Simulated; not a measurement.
Input file:

```yaml
crystal:
  lattice:
    - [3.4511814056, 0.0, 0.0]
    - [0.0, 5.8864761634, 0.0]
    - [0.0, 0.0, 25.1956757926]
  atoms:
    - { symbol: Hf, position: [0.0, 0.5, 0.2976701265] }
    - { symbol: S, position: [0.5, 0.8333333333, 0.2976701265] }
    - { symbol: Hf, position: [0.0, 0.0, 0.3651134177] }
    - { symbol: S, position: [0.5, 0.3333333333, 0.3651134177] }
    - { symbol: Hf, position: [0.0, 0.5, 0.4325567088] }
    - { symbol: S, position: [0.5, 0.8333333333, 0.4325567088] }
    - { symbol: Hf, position: [0.0, 0.0, 0.5] }
    - { symbol: S, position: [0.5, 0.3333333333, 0.5] }
    - { symbol: Hf, position: [0.0, 0.5, 0.5674432912] }
    - { symbol: S, position: [0.5, 0.8333333333, 0.5674432912] }
    - { symbol: Hf, position: [0.0, 0.0, 0.6348865823] }
    - { symbol: S, position: [0.5, 0.3333333333, 0.6348865823] }
    - { symbol: Hf, position: [0.0, 0.5, 0.7023298735] }
    - { symbol: S, position: [0.5, 0.8333333333, 0.7023298735] }
basis:
  ecutwfc: 420
kpoints:
  mp_grid: { grid: [10, 6, 1] }
hamiltonian:
  xc: pbe
scf:
  occupations: { method: gaussian, width: 0.1 }
output:
  forces: true
  stress: true
  eigenvalues: true
  write_density: true
  write_potential: true
  elf: true
  volumetric_format: npy
efield:
  axis: 3
  dipole_correction: true
  ramp_width: 0.04
```

Run as
```bash
dft run input.yaml --threads 1 --pin off --max-ram 2560MiB --backend cpu --events-out ev --progress --plain --runs-dir out
```

Method: DFT PBE, scalar-relativistic, plane waves, PAW.

Part of what the program printed, abridged (final results; tables in files aren't shown):

```
SCF 1 converged in 11 iterations: F = -116379.894668 eV  dr2 = 1.14e-8
WARN: The output density's exchange-correlation potential varies sharply where the density is thin. Do not read a vacuum level from v_tot or v_xc, or from such a field of the output density. On a cell that repeats whose density bears no net charge and no dipole along the vacuum's axis use v_es (v_loc + v_h of the components); under efield.dipole_correction with no amplitude use v_es + v_field, which holds any external_charges[].barrier, or the levels of the report's work_function block, which leave it out; under a non-zero efield.amplitude the vacuum is tilted and has no level; on a cell that repeats and bears such a dipole with no correction it is tilted too, and efield.dipole_correction wi ...
SCF converged after 11 iterations
Free energy (F): -116379.894668 eV
Harris-Foulkes:  -116379.894668 eV  (|F-HF|=3.55e-8)
Internal energy: -116379.851913 eV  (E = F + TS)
E sigma→0 (E₀):  -116379.873291 eV
Entropy (-TS):   -0.042755 eV (-3.054 meV/atom)
Fermi energy:    6.571983 eV
Dipole field:    D = -0.000001 V/Å  (p = -0.000002 e·Å, saw-weighted, corrected)
Work function:   Φ+ = 3.9131 eV   Φ− = 3.9131 eV
Levels:          The Fermi level and band energies are counted from a zero that moves with the ramp; work functions are not
--- Per-component energies (eV) ---
  E_band       = -2384.368393
  E_kinetic    = 3720.928102
  E_local      = -304684.473404  (includes V_loc(G=0)·N_el)
  E_nonlocal   = -8517.567958
  E_hartree    = 149814.990625
  E_xc         = -2782.308159
  E_vxc        = -2480.314081  (∫ρ·V_xc dr)
  E_paw        = -52686.723912  (= ΣΔE_a)
  E_vpaw       = 9947.076878  (= ΣTr[D̂ρ^β])
  E_aug_tail   = 0.000003  (compensation charges beyond the density's cutoff)
  E_efield     = 0.000000  (sawtooth field / dipole correction)
  E_vefield    = 0.000000  (∫n·V_field dr)
  E_ewald      = 98755.302788
  E_smearing   = -0.042755  (= −TS)
--- Forces (eV/Å), atoms counted from 1 ---
  atom   1  Hf     0.00000000     0.73602481     1.07664919
  atom   2  S      0.00000000    -0.33020810    -0.42799536
  atom   3  Hf     0.00000000    -0.39716921    -0.39385155
  atom   4  S      0.00000000    -0.03548791    -0.36971413
  atom   5  Hf     0.00000000    -0.01438141    -0.22837867
  atom   6  S      0.00000000     0.04589016     0.14526725
  atom   7  Hf     0.00000000    -0.03884725     0.00000007
  atom   8  S      0.00000000     0.02949208     0.00000004
  atom   9  Hf     0.00000000    -0.01438159     0.22837861
  atom  10  S      0.00000000     0.04589034    -0.14526735
  atom  11  Hf     0.00000000    -0.39716899     0.39385163
  atom  12  S      0.00000000    -0.03548793     0.36971416
  atom  13  Hf     0.00000000     0.73602472    -1.07664926
  atom  14  S      0.00000000    -0.33020824     0.42799538
--- Stress (GPa, compression-positive) ---
       -2.335054       0.000000       0.000000
        0.000000      -1.774554       0.000000
        0.000000       0.000000      -0.357174
  P = ⅓ Tr σ = -1.4889 GPa (-14.889 kbar)
--- Band table (eV; the first three rows and the last of 24) ---
  k-point 0: bands = ["-56.3632", "-56.3632", "-55.9396", "-55.9389", "-55.9219", "-55.8938", "-55.8908", "-25.1298", "-25.1287", "-24.9999", "-24.9991", "-24.8997", "-24.8997", "-24.7668", "-24.7262", "-24.6673", "-24.6664", "-24.6556", "-24.6284", "-24.6278", "-24.6218", "-24.6072", "-24.6012", "-24.5851", "-24.5567", "-24.5066", "-24.4769", "-24.4488", "-9.3118", "-8.7786", "-8.1508", "-7.7742", "-7.7283", "-7.0688", "-7.0438", "-6.3680", "-6.3680", "-6.3615", "-6.3611", "-6.3463", "-6.3462", "-6.3360", "-6.3360", "-6.3330", "-6.3327", "-6.2946", "-6.2946", "-6.2891", "-6.2884", "-5.9280", "-5.9274", "-5.9263", "-5.9227", "-5.9172", "-5.9166", "-5.9108", "-5.9091", "-5.9076", "-5.9037", " ...
  k-point 1: bands = ["-56.3632", "-56.3632", "-55.9395", "-55.9388", "-55.9217", "-55.8942", "-55.8909", "-25.1306", "-25.1294", "-24.9982", "-24.9976", "-24.8995", "-24.8995", "-24.7559", "-24.7431", "-24.6684", "-24.6650", "-24.6501", "-24.6326", "-24.6262", "-24.6222", "-24.6093", "-24.6030", "-24.5639", "-24.5488", "-24.5209", "-24.4708", "-24.4657", "-9.2240", "-8.7079", "-8.1200", "-7.8932", "-7.7803", "-7.1055", "-7.0840", "-6.3679", "-6.3679", "-6.3622", "-6.3618", "-6.3462", "-6.3462", "-6.3360", "-6.3360", "-6.3315", "-6.3312", "-6.2946", "-6.2946", "-6.2913", "-6.2907", "-5.9280", "-5.9266", "-5.9264", "-5.9226", "-5.9175", "-5.9168", "-5.9111", "-5.9102", "-5.9082", "-5.9038", " ...
  k-point 2: bands = ["-56.3631", "-56.3631", "-55.9392", "-55.9387", "-55.9212", "-55.8949", "-55.8911", "-25.1321", "-25.1306", "-24.9954", "-24.9951", "-24.8992", "-24.8992", "-24.7607", "-24.7288", "-24.6909", "-24.6597", "-24.6384", "-24.6236", "-24.6232", "-24.6219", "-24.6136", "-24.6076", "-24.5443", "-24.5415", "-24.5209", "-24.5022", "-24.4731", "-8.9761", "-8.5126", "-8.2240", "-8.0283", "-7.9508", "-7.1715", "-7.1658", "-6.3679", "-6.3679", "-6.3633", "-6.3630", "-6.3460", "-6.3460", "-6.3360", "-6.3360", "-6.3285", "-6.3284", "-6.2954", "-6.2952", "-6.2946", "-6.2946", "-5.9279", "-5.9266", "-5.9251", "-5.9225", "-5.9180", "-5.9171", "-5.9148", "-5.9094", "-5.9092", "-5.9039", " ...
  k-point 23: bands = ["-56.3567", "-56.3567", "-55.9321", "-55.9317", "-55.9140", "-55.8882", "-55.8842", "-25.1028", "-25.1027", "-25.1021", "-25.1009", "-24.9683", "-24.9681", "-24.8921", "-24.8619", "-24.8465", "-24.8402", "-24.8379", "-24.7197", "-24.6789", "-24.6431", "-24.6052", "-24.5893", "-24.5196", "-24.5176", "-24.4888", "-24.4744", "-24.4603", "-7.8886", "-7.8740", "-7.8187", "-7.8044", "-7.7868", "-6.8075", "-6.8075", "-6.3615", "-6.3615", "-6.3504", "-6.3504", "-6.3411", "-6.3411", "-6.3379", "-6.3379", "-6.3279", "-6.3279", "-6.2933", "-6.2933", "-6.2633", "-6.2633", "-5.9210", "-5.9154", "-5.9098", "-5.9091", "-5.9079", "-5.9074", "-5.9071", "-5.8993", "-5.8992", "-5.8987",  ...
```

The run converged.

The run took 2.4 min on 1 thread of Intel(R) Xeon(R) 6975P-C (Granite Rapids) (shared host), peak memory 1.4 GiB.

Spin–orbit coupling is left out, which can shift energies with elements as heavy as these.